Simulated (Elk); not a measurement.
KBr:

```
Br K
1.0
     0.00000    3.30000    3.30000
     3.30000    0.00000    3.30000
     3.30000    3.30000    0.00000
Br K
1 1
Cartesian
  3.3000 3.3000 3.3000
  0.0000 0.0000 0.0000
```

Base run:

| Item | Value |
| --- | --- |
| Program | Elk 11.2.3 (patched build) |
| Functional | PBEsol |
| Potentials or basis | APW+lo |
| rgkmax | 8 |
| k mesh | 7 × 7 × 7 |
| Occupations | fermi-dirac, width 0.05 eV |
| Spin | no spin polarisation |

Its results: band gap on the k mesh 4.30 eV, direct.

Q: The run is repeated on the same cell with these changes: functional from PBEsol to TB-mBJ. What comes out?

A: Band gap on the k mesh 6.96 eV, direct.

Caveats: this is a model potential without an energy functional, so only levels have meaning (some runs).

Time and hardware: of two timed runs behind this (inputs of 2 atoms), the shorter took 5.1 s of wall time and the longer 19 s, on 4 threads of AMD EPYC 9R45 (Zen 5). The hosts were shared with other jobs, which can slow a run.
